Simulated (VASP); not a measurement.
Write the native input for VASP 6.6.1 that does the following.

```yaml
Task: single point
Functional: PBE
Potentials_or_basis: VASP PAW PBE potentials, release 64 (Al, Au)
Cutoff: 520 eV
k_mesh: 2 × 2 × 2
Occupations: fermi-dirac, width 0.05 eV
Spin: no spin polarisation
Dipole_correction: no
Further_INCAR_settings: LREAL = Auto; ALGO = Normal; EDIFF = 1e-06; NBANDS = 68
```

The structure of Al7Au8 (a cell with a defect) lies in POSCAR:

```
Al7Au8
1.0
    6.3368230000      0.0000000000      0.0000000000
    0.0000000000      6.5916900000      0.0000000000
   -0.3430700000      0.0000000000      6.2537480000
Al Au
7 8
Direct
    0.3078724105      0.1212585847      0.9221091096
    0.6883771335      0.3917832908      0.1074184633
    0.8288613582      0.1265284017      0.5243994481
    0.1771176568      0.3674211014      0.4322273619
    0.6736570197      0.8563338082      0.0912708667
    0.8256767200      0.6433372929      0.5346787239
    0.2715407444      0.6526361221      0.7584418176
    0.4672007493      0.1186374056      0.3045922221
    0.5383067309      0.3666448210      0.7122933319
    0.0036780843      0.1070144379      0.1895367386
    0.9895045747      0.3735409280      0.8076233644
    0.4585537518      0.6348584354      0.3244788565
    0.5418931406      0.9086583259      0.7008013435
    0.0187516663      0.6507182528      0.1896872084
    0.9814782760      0.8947465673      0.8094736149
```

One way to write it, as run:

INCAR

```
SYSTEM = Al7Au8
PREC = Accurate ; ENCUT = 520
EDIFF = 1E-6 ; ISMEAR = -1
SIGMA = 0.05 ; LREAL = Auto
LASPH = .TRUE. ; NELM = 100
ALGO = Normal ; ISIF = 2
LWAVE = .FALSE. ; LCHARG = .FALSE.
GGA = PE ; NBANDS = 68
```

KPOINTS

```
regular mesh
0
G
  2 2 2
  0 0 0
```

Potentials or basis: VASP PAW PBE potentials, release 64 (Al, Au).

Run with:

```sh
$ cat potpaw_PBE.64/Al/POTCAR potpaw_PBE.64/Au/POTCAR > POTCAR
$ mpirun -np 1 vasp_std > vasp.out
```

It gave:

```yaml
Pressure: 6.5 GPa
Largest_force: 0.411 eV/Å
Band_gap_on_the_k_mesh: none (metal or under the smearing width)
```

Caveat: the k mesh is coarse (spacing up to 0.50 Å⁻¹), so the values aren't converged.

Wall time 2.1 min on 1 thread of AMD EPYC 9R45 96-Core Processor (Zen 5) (shared host), peak memory 0.34 GiB.
